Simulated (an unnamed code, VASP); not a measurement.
## HfH2: VASP beside the unnamed code

```
Hf H
1.0
    -1.73071    1.73071    2.14480
     1.73071   -1.73071    2.14480
     1.73071    1.73071   -2.14480
Hf H
1 2
Cartesian
  0.0000 0.0000 0.0000
  1.7307 0.0000 1.0724
  0.0000 1.7307 1.0724
```

The cell comes from a database or a generator and needn't be the stable form of this composition.

Alike in both runs: task relaxation of cell and atoms; functional PBE; k mesh 8 × 8 × 8; occupations gaussian, width 0.1 eV; no spin polarisation.

|  | VASP | unnamed code |
| --- | --- | --- |
| version | VASP 6.6.1 | unnamed code |
| potentials or method | VASP PAW PBE potentials, release 64 (Hf_pv, H) | scalar-relativistic, plane waves, PAW |
| plane-wave cutoff (eV) | 600 | 420 |
| valence electrons in the cell | 12 | 28 |

|  | VASP | unnamed code | unnamed code less VASP |
| --- | --- | --- | --- |
| gap on the k mesh at the Fermi level, each at its own relaxed structure (eV) | none | none | - |
| relaxed volume (Å³/atom) | 8.74 | 8.76 | +0.020 |
| relaxed cell length with the largest relative difference (Å) | 3.275 | 3.277 | +0.0019 |
| energy change over the relaxation (meV/atom) | -1 | -2 | -0.8 |

A gap of «none» marks a metal or a gap that the smearing closes. The two sets of potentials don't hold the same shells in valence.

Spin-orbit coupling is left out, which matters for the levels of Hf.

Time and hardware:

- unnamed code: 7.6 s of wall time on 1 thread of an Arm Neoverse V1, started by `dft run input.yaml --threads 1 --pin off --max-ram 2560MiB --backend cpu --events-out ev --progress --plain --runs-dir out`.

Each run was timed once on a shared host, so it is rough. The unnamed code's time covers its whole relaxation, of 4 steps. The unnamed code was a development build.
